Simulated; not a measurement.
ThIr2:

```
Th Ir
1.0
     0.00000    3.82100    3.82100
     3.82100    0.00000    3.82100
     3.82100    3.82100    0.00000
Th Ir
2 4
Cartesian
  5.7315 5.7315 5.7315
  3.8210 3.8210 3.8210
  2.8658 0.9553 2.8658
  2.8658 2.8658 0.9553
  0.9553 2.8658 2.8658
  0.9553 0.9553 0.9553
```

Base run:

| Item | Value |
| --- | --- |
| Program | unnamed code |
| Functional | r2SCAN |
| Potentials or basis | built-in PAW |
| Cutoff | 500 eV (not typed: the program's choice for these potentials) |
| k mesh | 5 × 5 × 5 |
| Occupations | fermi-dirac, width 0.05 eV |
| Spin | no spin polarisation |
| Hubbard terms | Ir d U = 2 eV, Th f U = 2 eV |

Its results: band gap on the k mesh none (metal or under the smearing width); pressure 5.7 GPa.

Problem. The run is repeated on the same cell with these changes: hubbard terms from Ir d U = 2 eV, Th f U = 2 eV to Ir d U = 3 eV, Th f U = 3 eV. What comes out?

Solution. Band gap on the k mesh none (metal or under the smearing width); pressure 7.1 GPa.

Caveats: the magnetic or orbital state may not be the lowest; spin-orbit coupling is left out, which moves the levels of the heavy elements; U without spin polarisation on a metal has little footing; the PAW data sets come from PBE, with cores solved anew for the run's functional, which leaves a small shift of forces and pressure; the U is typed as a test and isn't derived for this compound; the density of states is complete only up to the lowest level of the last band computed.

Time and hardware: of two timed runs behind this (inputs of 6 atoms), the shorter needed 14 s of wall time and the longer 17 s, on 2 threads of Arm Neoverse V1. Launch command: `dft run input.yaml --threads 2 --pin off --max-ram 5632MiB --backend cpu --events-out ev --progress --plain --runs-dir out`. The hosts were shared, and the program was a development build.
